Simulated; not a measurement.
YSb:

```
Sb Y
1.0
     0.00000    3.09500    3.09500
     3.09500    0.00000    3.09500
     3.09500    3.09500    0.00000
Sb Y
1 1
Direct
  0.00000 0.00000 0.00000
  0.50000 0.50000 0.50000
```

- Program: an electronic-structure code
- Task: relaxation of cell and atoms
- Functional: B3LYP
- Potentials or basis: built-in PAW
- Cutoff: 420 eV (not typed: the program's choice for these potentials)
- k mesh: 4 × 4 × 4
- Occupations: fermi-dirac, width 0.05 eV
- Spin: no spin polarisation

At the start: volume 29.65 Å³/atom.

How do energy, volume and symmetry change on relaxing?

It ends after 5 steps and the volume is 30.75 Å³/atom (+3.7 %); space group Fm-3m (No. 225, to 0.05 Å).

The path:
```tsv
step	energy change (eV)	largest force (eV/Å)	volume (Å³)
1	0.0000	0.0000	59.29
2	-0.0043	0.0000	63.46
3	-0.0157	0.0000	61.61
4	-0.0157	0.0000	61.51
5	-0.0160	0.0000	61.51
```

Final structure:
```
Sb Y
1.0
     0.00000    3.13308    3.13308
     3.13308    0.00000    3.13308
     3.13308    3.13308    0.00000
Sb Y
1 1
Direct
  0.00000 0.00000 0.00000
  0.50000 0.50000 0.50000
```

Caveat: the k mesh is coarse (spacing up to 0.44 Å⁻¹), so the values aren't converged, least of all with exact exchange; the plane-wave basis is chosen anew once the cell has moved, so the energies of steps on either side of that aren't comparable; the PAW data sets come from PBE, with cores solved anew for the run's functional, which leaves a small shift of forces and pressure.

The B3LYP cell relaxation behind this (2 atoms in its input) took 36 s (wall time) on 2 threads of Intel Xeon 6975P-C (Granite Rapids), with a peak memory of 0.9 GiB. Launch command: `dft run input.yaml --threads 2 --pin off --max-ram 5632MiB --backend cpu --events-out ev --progress --plain --runs-dir out`. The host was shared with other jobs. The program was a development build.
